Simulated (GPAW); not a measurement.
# MoP (P-6m2) in GPAW: notebook

The runs below take MoP through single point, relaxation of cell and atoms, with PBE, BLYP.

Program: GPAW 26.7.0. These are calculated values, not measurements. Logs are shortened: lines on timing, memory, paths and dates and some standing lists are left out, and cuts for length are marked. The log counts tension as positive stress, the text compression.

## 1. The structure

The structure is hexagonal, space group P-6m2 (No. 187). The conventional cell has a = 3.223 Å, b = 3.223 Å, c = 3.191 Å, α = 90.00°, β = 90.00°, γ = 120.00°. Around Mo (site symmetry -6m2) lie 6 P at 2.45 Å. Around P (site symmetry -6m2) lie 6 Mo at 2.45 Å.

## 2. Single point, PBE

The input, run.py:

```python
from ase.dft.bandgap import bandgap
from ase.io import read, write
from ase.units import GPa
from gpaw import GPAW, PW

atoms = read('MoP.xyz')

calc = GPAW(mode=PW(600),
            xc='PBE',
            kpts={'size': (10, 10, 8), 'gamma': True},
            occupations={'name': 'methfessel-paxton', 'order': 0, 'width': 0.011},
            nbands=20,
            convergence={'density': 1e-05, 'energy': 1e-05},
            maxiter=150,
            txt='gpaw.txt')
atoms.calc = calc
energy = atoms.get_potential_energy()
forces = atoms.get_forces()
stress = atoms.get_stress()
calc.write('gs.gpw')
write('result.traj', atoms)
print(f'Energy: {energy:.6f} eV')
print('Forces (eV/A):')
print(forces.round(4))
print('Stress (GPa):', (stress / GPa).round(3))
print('Fermi level:', round(calc.get_fermi_level(), 4), 'eV')
print(f'Gap: {bandgap(calc)[0]:.4f} eV, direct: {bandgap(calc, direct=True)[0]:.4f} eV')
```

The input, MoP.xyz:

```xyz
2
Lattice="3.2230000000 0.0000000000 0.0000000000 -1.6115000000 2.7911998764 0.0000000000 0.0000000000 0.0000000000 3.1910000000" Properties=species:S:1:pos:R:3 pbc="T T T"
Mo     0.0000000000      0.0000000000      0.0000000000
P     -0.0000000002      1.8607999177      1.5955000000
```

Potentials or basis: GPAW PAW data sets (gpaw-data 1.2.1), pw.

On the command line:

```console
> OMP_NUM_THREADS=1 python run.py
```

gpaw.txt:

```text
__  _  _
 | _ |_)|_||  |
 |__||  | ||/\| - 26.7.0

Input parameters:
  mode=PW(ecut=600.0),
  convergence={'density': 1e-05, 'energy': 1e-05},
  kpts=MonkhorstPack(size=(10, 10, 8), gamma=True),
  maxiter=150,
  nbands=20,
  occupations=Occupations(name='methfessel-paxton', order=0, width=0.011),
  xc=XC(name='PBE')

Diagonalizing LCAO Hamiltonian
Converting LCAO to pw mode

         P

       Mo

Atoms  # Å, Bohr magnetons
|   | symbol |         x |        y |        z |    initial magnetic moments |
|---|--------|-----------|----------|----------|-----------------------------|
| 0 |     Mo |  0.000000 | 0.000000 | 0.000000 | ( 0.0000,  0.0000,  0.0000) |
| 1 |      P | -0.000000 | 1.860800 | 1.595500 | ( 0.0000,  0.0000,  0.0000) |

Unit cell  # Å
| periodic |         x |        y |        z |  lengths |     angles |
|----------|-----------|----------|----------|----------|------------|
|      yes |  3.223000 | 0.000000 | 0.000000 | 3.223000 |  90.000000 |
|      yes | -1.611500 | 2.791200 | 0.000000 | 3.223000 |  90.000000 |
|      yes |  0.000000 | 0.000000 | 3.191000 | 3.191000 | 120.000000 |

Number of symmetries: 12
Symmetry operations  # r_c * U_cc + t_c -> r_c
|    | kind |            matrix            |
|----|------|------------------------------|
|  0 |  σ   |  1, 1, 0,  0,-1, 0,  0, 0, 1 |
|  1 |  C2  |  1, 1, 0,  0,-1, 0,  0, 0,-1 |
|  2 |  E   |  1, 0, 0,  0, 1, 0,  0, 0, 1 |
|  3 |  σ   |  1, 0, 0,  0, 1, 0,  0, 0,-1 |
|  4 |  C3  |  0, 1, 0, -1,-1, 0,  0, 0, 1 |
|  5 |  S3  |  0, 1, 0, -1,-1, 0,  0, 0,-1 |
|  6 |  σ   |  0,-1, 0, -1, 0, 0,  0, 0, 1 |
|  7 |  C2  |  0,-1, 0, -1, 0, 0,  0, 0,-1 |
|  8 |  σ   | -1, 0, 0,  1, 1, 0,  0, 0, 1 |
|  9 |  C2  | -1, 0, 0,  1, 1, 0,  0, 0,-1 |
| 10 |  C3  | -1,-1, 0,  1, 0, 0,  0, 0, 1 |
| 11 |  S3  | -1,-1, 0,  1, 0, 0,  0, 0,-1 |

BZ-sampling:
  Number of BZ points: 800
  Number of IBZ points: 70

  Monkhorst-Pack size: [10, 10, 8]
  Monkhorst-Pack shift: [0.05, 0.05, 0.0625]

K-points  # in reciprocal-cell coordinates
|     |                                coordinates |     weight |
|-----|--------------------------------------------|------------|
|   0 | (  0.00000000,   0.00000000,   0.00000000) | 0.00125000 |
|   1 | (  0.00000000,   0.00000000,   0.12500000) | 0.00250000 |
|   2 | (  0.00000000,   0.00000000,   0.25000000) | 0.00250000 |
|   3 | (  0.00000000,   0.00000000,   0.37500000) | 0.00250000 |
|   4 | (  0.00000000,   0.00000000,   0.50000000) | 0.00125000 |
|   5 | (  0.10000000,   0.00000000,   0.00000000) | 0.00750000 |
|   6 | (  0.10000000,   0.00000000,   0.12500000) | 0.01500000 |
|   7 | (  0.10000000,   0.00000000,   0.25000000) | 0.01500000 |
|   8 | (  0.10000000,   0.00000000,   0.37500000) | 0.01500000 |
|   9 | (  0.10000000,   0.00000000,   0.50000000) | 0.00750000 |
| ... |                                            |            |
|  69 | (  0.50000000,   0.50000000,   0.50000000) | 0.00375000 |

Plane wave coefficients: 974
Cutoff: 600.0 eV

Spin-components: 1 (collinear spins)
Bands:           20
Projectors:      11
Spin-degeneracy: 2
Datatype:        complex128

Parallelization:
  kpt:    1
  domain: 1
  band:   1

Density:
  Valence electrons: 19.0
  Components: 1
  Grid points: [20 20 20]
  Charge: 0.0  # |e|

Potential:
  Grid points: [20 20 20]

species:
  Mo:
    name:    Molybdenum
    Z:       42.0
    valence: 14
    core:    28
    charge:  0.0  # [|e|]
    compensation charges:
      type: gauss
      rc: 0.38  # [Å]
      lmax: 2
    cutoffs:
      filter: 2.16  # [Å]
      core: 1.42  # [Å]
    projectors
    | kind |    occ | energy [eV] | rcut [Å] |
    |------|--------|-------------|----------|
    |   4s |  2.000 |     -64.307 |    1.238 |
    |   5s |  1.000 |      -4.084 |    1.238 |
    |   4p |  6.000 |     -38.491 |    1.296 |
    |   5p |  0.000 |      -1.044 |    1.296 |
    |   4d |  5.000 |      -3.754 |    1.296 |
    |    d |        |      23.458 |    1.296 |

    Using partial waves for Mo as LCAO basis

  P:
    name:    Phosphorus
    Z:       15.0
    valence: 5
    core:    10
    charge:  0.0  # [|e|]
    compensation charges:
      type: gauss
      rc: 0.30  # [Å]
      lmax: 2
    cutoffs:
      filter: 1.69  # [Å]
      core: 1.81  # [Å]
    projectors
    | kind |    occ | energy [eV] | rcut [Å] |
    |------|--------|-------------|----------|
    |   3s |  2.000 |     -13.968 |    0.953 |
    |   3p |  3.000 |      -5.506 |    0.953 |
    |    s |        |      13.244 |    0.953 |
    |    p |        |      21.705 |    0.953 |
    |    d |        |       0.000 |    0.953 |

    Using partial waves for P as LCAO basis

Reference energy: -119436.986290  # eV

eigensolver:
  PPCG
  Converge bands: occupied
  niter=2

density mixing:
  MSR1-Mixer
  Pratt-step length: 0.05
  Maximum mixing coefficient: 0.75
  Old densities: 10
  SVD Regularization: 0.005
  Good broyden scale: 1.0
  Trust region scale: 1.0
  Backstep threshold: 4.0
  History deletion threshold: 6.0
  Fourier metric: weight=20.0, sigma=0.015

occupation numbers:
  Methfessel-Paxton:
    width: 0.0110  # eV
    order: 0

poisson solver:
  ecut: 4800.0  # eV

xc functional:
  name: PBE with 2 nearest neighbor stencil

convergence criteria:
- Maximum integral of absolute [dens]ity change: 1e-05 electrons / valence electron
- Maximum [total energy] change in last 3 cyles: 1e-05 eV / valence electron
- Maximum integral of absolute [eigenst]ate change: 4e-08 eV^2 / valence electron
maximum number of iterations: 150

SCF iterations
|iter     | |      energy | eigst |  dens |
|---------|-|-------------|-------|-------|
|iter:   1| |  -19.127700 | +0.53 |       |
|iter:   2| |  -18.789380 | -1.89 | -0.98 |
|iter:   3| |  -17.975860 | -1.26 | -1.05 |
|iter:   4| |  -17.967230 | -2.88 | -1.64 |
|iter:   5| |  -17.968979 | -3.13 | -1.91 |
|iter:   6| |  -17.969063 | -4.55 | -2.57 |
|iter:   7| |  -17.969059c| -5.76 | -3.36 |
|iter:   8| |  -17.969059c| -7.41c| -4.07 |
|iter:   9| |  -17.969059c| -7.57c| -4.79 |
|iter:  10| |  -17.969059c| -8.60c| -5.51c|

Converged in 10 steps
Energy contributions relative to reference atoms: (reference = -119436.986290)

Energy contributions:
  Kinetic:          -3.752699
  Coulomb:           0.315240
  Zero:             -0.322317
  External:          0.000000
  Xc:              -14.209258
  Entropy:          -0.000049
  Spinorbit:         0.000000
  ----------------------------
  Free energy:     -17.969084
  Extrapolated:    -17.969059

dipole moment: (-7.861979, -9.327320, -11.889456)  # |e|*Ang

Fermi level: 12.461
Eigenvalues  # (at kpt = [0.000, 0.000, 0.000])
| band index |      eig [eV] | occ [0-2] |
|------------|---------------|-----------|
|          0 |       -48.800 |     2.000 |
|          1 |       -22.995 |     2.000 |
|          2 |       -22.772 |     2.000 |
|          3 |       -22.772 |     2.000 |
|          4 |        -1.465 |     2.000 |
|          5 |         8.305 |     2.000 |
[... 9 lines left out ...]
|         15 |        21.378 |     0.000 |
|         16 |        21.437 |     0.000 |
|        ... |               |           |
|         19 |        30.774 |     0.000 |

No gap
No difference between direct/indirect transitions

Forces  # eV/Ang
|       x |       y |       z |
|---------|---------|---------|
| 0.00000 | 0.00000 | 0.00000 |  # Mo   0
| 0.00000 | 0.00000 | 0.00000 |  # P    1

Stress tensor  # eV/Ang^3
|         x |         y |         z |
|-----------|-----------|-----------|
| -0.019769 | -0.000000 |  0.000000 |
| -0.000000 | -0.019769 |  0.000000 |
|  0.000000 |  0.000000 | -0.015457 |

# Writing to gs.gpw (mode='')
```

stdout:

```text
Energy: -17.969059 eV
Forces (eV/A):
[[0. 0. 0.]
 [0. 0. 0.]]
Stress (GPa): [-3.167 -3.167 -2.476  0.     0.    -0.   ]
Fermi level: 12.461 eV
Gap: 0.0000 eV, direct: 0.0000 eV
```

Wall time 24 s (1 thread of Intel Xeon Platinum 8259CL at 2.50GHz (Skylake/Cascade Lake), shared host); peak memory 0.17 GiB.

Results:

| Property | Result |
| --- | --- |
| Free energy | -17.9691 eV |
| Pressure | 2.9 GPa |
| Band gap on the k mesh | none (metal or under the smearing width) |

Stress tensor (GPa, compression positive):
```
3.17 0.00 0.00
0.00 3.17 0.00
0.00 0.00 2.48
```

Levels at points of the mesh, in eV from the Fermi level:
```csv
k point,band 6,band 7,band 8,band 9,band 10,band 11,band 12,band 13,band 14,band 15
"(0.00, 0.00, 0.00)",-4.16,-3.29,-3.29,-0.73,0.26,0.26,4.11,4.11,5.58,8.92
"(0.00, 0.00, 0.50)",-7.81,-2.71,-2.71,-1.67,-1.67,1.29,2.92,2.92,7.90,8.73
"(0.50, 0.50, 0.00)",-7.25,-3.92,-3.71,-1.29,-0.43,1.69,2.32,4.62,6.13,8.36
"(0.50, 0.50, 0.50)",-6.12,-5.31,-4.41,-1.05,1.40,1.78,3.52,5.06,6.16,6.62
```

## 3. Relaxation of cell and atoms, PBE

The input, run.py:

```python
from ase.filters import FrechetCellFilter
from ase.io import read, write
from ase.optimize import BFGS
from gpaw import GPAW, PW

atoms = read('MoP.xyz')

calc = GPAW(mode=PW(600),
            xc='PBE',
            kpts={'size': (10, 10, 8), 'gamma': True},
            occupations={'name': 'fermi-dirac', 'width': 0.05},
            nbands=20,
            convergence={'density': 1e-05, 'forces': 0.0001},
            maxiter=150,
            txt='gpaw.txt')
atoms.calc = calc
opt = BFGS(FrechetCellFilter(atoms), trajectory='relax.traj', logfile='-')
done = opt.run(fmax=0.05, steps=60)
calc.write('gs.gpw')
write('result.traj', atoms)
print('Converged:', done)
print('Cell:', atoms.cell.cellpar().round(4))
print('Volume:', round(atoms.get_volume(), 4))
print(atoms.get_scaled_positions().round(5))
```

MoP.xyz is that of step 2.

Potentials or basis: GPAW PAW data sets (gpaw-data 1.2.1), pw.

On the command line:

```console
> OMP_NUM_THREADS=1 python run.py
```

gpaw.txt:

```text
__  _  _
 | _ |_)|_||  |
 |__||  | ||/\| - 26.7.0

Input parameters:
  mode=PW(ecut=600.0),
  convergence={'density': 1e-05, 'forces': 0.0001},
  kpts=MonkhorstPack(size=(10, 10, 8), gamma=True),
  maxiter=150,
  nbands=20,
  occupations=Occupations(name='fermi-dirac', width=0.05),
  xc=XC(name='PBE')

Diagonalizing LCAO Hamiltonian
Converting LCAO to pw mode

         P

       Mo

Atoms  # Å, Bohr magnetons
|   | symbol |         x |        y |        z |    initial magnetic moments |
|---|--------|-----------|----------|----------|-----------------------------|
| 0 |     Mo |  0.000000 | 0.000000 | 0.000000 | ( 0.0000,  0.0000,  0.0000) |
| 1 |      P | -0.000000 | 1.860800 | 1.595500 | ( 0.0000,  0.0000,  0.0000) |

Unit cell  # Å
| periodic |         x |        y |        z |  lengths |     angles |
|----------|-----------|----------|----------|----------|------------|
|      yes |  3.223000 | 0.000000 | 0.000000 | 3.223000 |  90.000000 |
|      yes | -1.611500 | 2.791200 | 0.000000 | 3.223000 |  90.000000 |
|      yes |  0.000000 | 0.000000 | 3.191000 | 3.191000 | 120.000000 |

Number of symmetries: 12
Symmetry operations  # r_c * U_cc + t_c -> r_c
|    | kind |            matrix            |
|----|------|------------------------------|
|  0 |  σ   |  1, 1, 0,  0,-1, 0,  0, 0, 1 |
|  1 |  C2  |  1, 1, 0,  0,-1, 0,  0, 0,-1 |
|  2 |  E   |  1, 0, 0,  0, 1, 0,  0, 0, 1 |
|  3 |  σ   |  1, 0, 0,  0, 1, 0,  0, 0,-1 |
|  4 |  C3  |  0, 1, 0, -1,-1, 0,  0, 0, 1 |
|  5 |  S3  |  0, 1, 0, -1,-1, 0,  0, 0,-1 |
|  6 |  σ   |  0,-1, 0, -1, 0, 0,  0, 0, 1 |
|  7 |  C2  |  0,-1, 0, -1, 0, 0,  0, 0,-1 |
|  8 |  σ   | -1, 0, 0,  1, 1, 0,  0, 0, 1 |
[... 193 lines left out ...]
No gap
No difference between direct/indirect transitions

Stress tensor  # eV/Ang^3
|         x |         y |         z |
|-----------|-----------|-----------|
| -0.019665 |  0.000000 |  0.000000 |
|  0.000000 | -0.019665 |  0.000000 |
|  0.000000 |  0.000000 | -0.016138 |

Forces  # eV/Ang
|       x |       y |       z |
|---------|---------|---------|
| 0.00000 | 0.00000 | 0.00000 |  # Mo   0
| 0.00000 | 0.00000 | 0.00000 |  # P    1
[... 7 lines left out ...]
Atoms  # Å, Bohr magnetons
[... 478 lines left out ...]
|   | symbol |         x |        y |        z |    initial magnetic moments |
|---|--------|-----------|----------|----------|-----------------------------|
| 0 |     Mo | -0.000000 | 0.000000 | 0.000000 | ( 0.0000,  0.0000,  0.0000) |
| 1 |      P | -0.000000 | 1.870677 | 1.600432 | ( 0.0000,  0.0000,  0.0000) |

Unit cell  # Å
| periodic |         x |         y |        z |  lengths |     angles |
|----------|-----------|-----------|----------|----------|------------|
|      yes |  3.240108 | -0.000000 | 0.000000 | 3.240108 |  90.000000 |
|      yes | -1.620054 |  2.806016 | 0.000000 | 3.240108 |  90.000000 |
|      yes |  0.000000 |  0.000000 | 3.200864 | 3.200864 | 120.000000 |

Number of symmetries: 12
Symmetry operations  # r_c * U_cc + t_c -> r_c
|    | kind |            matrix            |
|----|------|------------------------------|
|  0 |  σ   |  1, 1, 0,  0,-1, 0,  0, 0, 1 |
|  1 |  C2  |  1, 1, 0,  0,-1, 0,  0, 0,-1 |
|  2 |  E   |  1, 0, 0,  0, 1, 0,  0, 0, 1 |
|  3 |  σ   |  1, 0, 0,  0, 1, 0,  0, 0,-1 |
|  4 |  C3  |  0, 1, 0, -1,-1, 0,  0, 0, 1 |
|  5 |  S3  |  0, 1, 0, -1,-1, 0,  0, 0,-1 |
|  6 |  σ   |  0,-1, 0, -1, 0, 0,  0, 0, 1 |
|  7 |  C2  |  0,-1, 0, -1, 0, 0,  0, 0,-1 |
|  8 |  σ   | -1, 0, 0,  1, 1, 0,  0, 0, 1 |
[... 190 lines left out ...]
No gap
No difference between direct/indirect transitions

Stress tensor  # eV/Ang^3
|         x |         y |        z |
|-----------|-----------|----------|
| -0.001035 |  0.000000 | 0.000000 |
| -0.000000 | -0.001035 | 0.000000 |
|  0.000000 |  0.000000 | 0.003471 |

Forces  # eV/Ang
|        x |       y |       z |
|----------|---------|---------|
|  0.00000 | 0.00000 | 0.00000 |  # Mo   0
| -0.00000 | 0.00000 | 0.00000 |  # P    1

Interpolating wave functions to new cell

         P

       Mo

Atoms  # Å, Bohr magnetons
|   | symbol |         x |        y |         z |    initial magnetic moments |
|---|--------|-----------|----------|-----------|-----------------------------|
| 0 |     Mo | -0.000000 | 0.000000 | -0.000000 | ( 0.0000,  0.0000,  0.0000) |
| 1 |      P | -0.000000 | 1.872425 |  1.598068 | ( 0.0000,  0.0000,  0.0000) |

Unit cell  # Å
| periodic |         x |        y |        z |  lengths |     angles |
|----------|-----------|----------|----------|----------|------------|
|      yes |  3.243135 | 0.000000 | 0.000000 | 3.243135 |  90.000000 |
|      yes | -1.621568 | 2.808637 | 0.000000 | 3.243135 |  90.000000 |
|      yes |  0.000000 | 0.000000 | 3.196137 | 3.196137 | 120.000000 |

Number of symmetries: 12
Symmetry operations  # r_c * U_cc + t_c -> r_c
|    | kind |            matrix            |
|----|------|------------------------------|
|  0 |  σ   |  1, 1, 0,  0,-1, 0,  0, 0, 1 |
|  1 |  C2  |  1, 1, 0,  0,-1, 0,  0, 0,-1 |
|  2 |  E   |  1, 0, 0,  0, 1, 0,  0, 0, 1 |
|  3 |  σ   |  1, 0, 0,  0, 1, 0,  0, 0,-1 |
|  4 |  C3  |  0, 1, 0, -1,-1, 0,  0, 0, 1 |
|  5 |  S3  |  0, 1, 0, -1,-1, 0,  0, 0,-1 |
|  6 |  σ   |  0,-1, 0, -1, 0, 0,  0, 0, 1 |
|  7 |  C2  |  0,-1, 0, -1, 0, 0,  0, 0,-1 |
|  8 |  σ   | -1, 0, 0,  1, 1, 0,  0, 0, 1 |
[... 190 lines left out ...]
No gap
No difference between direct/indirect transitions

Stress tensor  # eV/Ang^3
|        x |        y |        z |
|----------|----------|----------|
| 0.000298 | 0.000000 | 0.000000 |
| 0.000000 | 0.000298 | 0.000000 |
| 0.000000 | 0.000000 | 0.000686 |

Forces  # eV/Ang
|       x |       y |       z |
|---------|---------|---------|
| 0.00000 | 0.00000 | 0.00000 |  # Mo   0
| 0.00000 | 0.00000 | 0.00000 |  # P    1

# Writing to gs.gpw (mode='')
```

Wall time 94 s (1 thread of Intel Xeon Platinum 8259CL at 2.50GHz (Skylake/Cascade Lake), shared host); peak memory 0.23 GiB.

What came out:

```
Free energy                            : -17.9749 eV
Relaxed volume                         : 14.56 Å³/atom
Relaxed cell                           : a = 3.243 Å, b = 3.243 Å, c = 3.196 Å, α = 90.00°, β = 90.00°, γ = 120.00°
Space group after relaxing (to 0.05 Å) : P-6m2 (No. 187)
Energy gained by relaxing              : 1.9 meV/atom
Ionic steps                            : 5
Pressure after relaxing                : -0.1 GPa
Band gap on the k mesh                 : none (metal or under the smearing width)
```

Step by step:
```csv
step,energy change (eV),largest force (eV/Å),pressure (GPa),volume (Å³)
1,0.0000,0.0000,2.96,28.71
2,-0.0024,0.0000,1.66,28.87
3,-0.0037,0.0000,-0.01,29.09
4,-0.0038,0.0000,-0.07,29.10
5,-0.0039,0.0000,-0.07,29.11
```

Final structure:
```
Mo P
1.0
     3.24314    0.00000    0.00000
    -1.62157    2.80864    0.00000
     0.00000    0.00000    3.19614
Mo P
1 1
Cartesian
  0.0000 0.0000 0.0000
  0.0000 1.8724 1.5981
```

Caveat: the real-space grid changes only in steps as the cell moves. PBE usually gives volumes a little too large and moduli too small.

(Continued in part 2 of 2.)
